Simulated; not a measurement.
Where the states of ZrGa2 lie

```
Zr Ga
1.0
     1.99700   -6.44700    0.00000
     1.99700    6.44700    0.00000
     0.00000    0.00000    4.12300
Zr Ga
2 4
Cartesian
  1.9970 -1.9212 0.0000
  1.9970 1.9212 0.0000
  0.0000 0.0000 0.0000
  1.9970 -4.1777 2.0615
  1.9970 4.1777 2.0615
  1.9970 0.0000 2.0615
```

The conventional cell has a = 3.994 Å, b = 12.894 Å, c = 4.123 Å, α = 90.00°, β = 90.00°, γ = 90.00°. Around Zr (atom 1) lie 10 Ga at 2.77 to 3.06 Å. Ga (atom 3) has 4 Zr at 2.77 Å and 8 Ga at 2.87 to 3.07 Å as nearest neighbours. Around Ga (atom 4) lie 6 Ga at 2.76 to 3.07 Å and 6 Zr at 2.89 to 3.06 Å. Ga (atom 6) has 4 Zr at 2.82 Å and 8 Ga at 2.87 to 3.02 Å as nearest neighbours.

The cell is COD entry 1522709, as deposited and not checked against the literature; nothing was relaxed.

Method: DFT, PBE, all-electron LAPW, scalar-relativistic.

The runs use a Γ-centred 9×9×8 k mesh, Fermi–Dirac smearing of 0.03 eV, basis error target 1 meV/atom, no spin polarisation.

Question: Which of the resolved shells contributes most within 0.3 eV of the Fermi level?

Answer: Zr 4d, with 64 % of all states there; Ga 4p follows with 28 %.

Question: Where is the centre of the filled Zr 4d states between -14 eV and the top of the filled states?

Answer: -2.35 eV from the Fermi level.

Question: Tabulate the density of states.

Answer: States per eV and cell, averaged over 0.6 eV, from -10.6 to 4.8 eV, with energies (bin centres) from the Fermi level; empty bins are left out. The partial columns, the largest 3 alone, are projections on Löwdin-orthogonalised atomic shells (those that the program's projection atoms carry: the occupied ones and, for some elements, an empty d or f shell; other empty shells have no column), summed over atoms of an element. Weights on diffuse s and p shells depend on that basis and aren't pure angular character.
```json
{"E (eV)": "-10.4", "total": "0.09", "Zr 4d": "0.00", "Ga 4p": "0.01", "Ga 4s": "0.04"}
{"E (eV)": "-9.8", "total": "0.53", "Zr 4d": "0.00", "Ga 4p": "0.12", "Ga 4s": "0.26"}
{"E (eV)": "-9.2", "total": "0.71", "Zr 4d": "0.02", "Ga 4p": "0.22", "Ga 4s": "0.33"}
{"E (eV)": "-8.6", "total": "1.03", "Zr 4d": "0.05", "Ga 4p": "0.35", "Ga 4s": "0.49"}
{"E (eV)": "-8.0", "total": "1.23", "Zr 4d": "0.10", "Ga 4p": "0.42", "Ga 4s": "0.58"}
{"E (eV)": "-7.4", "total": "1.40", "Zr 4d": "0.17", "Ga 4p": "0.45", "Ga 4s": "0.65"}
{"E (eV)": "-6.8", "total": "1.58", "Zr 4d": "0.23", "Ga 4p": "0.49", "Ga 4s": "0.74"}
{"E (eV)": "-6.2", "total": "1.83", "Zr 4d": "0.33", "Ga 4p": "0.50", "Ga 4s": "0.89"}
{"E (eV)": "-5.6", "total": "1.88", "Zr 4d": "0.39", "Ga 4p": "0.50", "Ga 4s": "0.91"}
{"E (eV)": "-5.0", "total": "1.46", "Zr 4d": "0.34", "Ga 4p": "0.40", "Ga 4s": "0.66"}
{"E (eV)": "-4.4", "total": "1.10", "Zr 4d": "0.30", "Ga 4p": "0.33", "Ga 4s": "0.41"}
{"E (eV)": "-3.8", "total": "1.22", "Zr 4d": "0.32", "Ga 4p": "0.57", "Ga 4s": "0.24"}
{"E (eV)": "-3.2", "total": "2.15", "Zr 4d": "0.51", "Ga 4p": "1.23", "Ga 4s": "0.23"}
{"E (eV)": "-2.6", "total": "2.60", "Zr 4d": "0.78", "Ga 4p": "1.50", "Ga 4s": "0.17"}
{"E (eV)": "-2.0", "total": "5.08", "Zr 4d": "2.07", "Ga 4p": "2.64", "Ga 4s": "0.18"}
{"E (eV)": "-1.4", "total": "4.33", "Zr 4d": "2.27", "Ga 4p": "1.79", "Ga 4s": "0.12"}
{"E (eV)": "-0.8", "total": "2.88", "Zr 4d": "1.62", "Ga 4p": "1.04", "Ga 4s": "0.15"}
{"E (eV)": "-0.2", "total": "2.68", "Zr 4d": "1.63", "Ga 4p": "0.84", "Ga 4s": "0.13"}
{"E (eV)": "0.4", "total": "1.59", "Zr 4d": "0.99", "Ga 4p": "0.43", "Ga 4s": "0.11"}
{"E (eV)": "1.0", "total": "2.90", "Zr 4d": "1.62", "Ga 4p": "0.83", "Ga 4s": "0.31"}
{"E (eV)": "1.6", "total": "3.81", "Zr 4d": "2.40", "Ga 4p": "0.90", "Ga 4s": "0.32"}
{"E (eV)": "2.2", "total": "5.17", "Zr 4d": "3.47", "Ga 4p": "1.06", "Ga 4s": "0.37"}
{"E (eV)": "2.8", "total": "5.24", "Zr 4d": "3.35", "Ga 4p": "0.98", "Ga 4s": "0.55"}
{"E (eV)": "3.4", "total": "3.95", "Zr 4d": "1.99", "Ga 4p": "1.01", "Ga 4s": "0.65"}
{"E (eV)": "4.0", "total": "3.43", "Zr 4d": "1.48", "Ga 4p": "0.86", "Ga 4s": "0.77"}
{"E (eV)": "4.6", "total": "4.02", "Zr 4d": "1.39", "Ga 4p": "1.37", "Ga 4s": "0.74"}
```

The run behind this (6 atoms in its input) took 7.1 min of wall time on 2 threads (processor not recorded). The program was a development build.
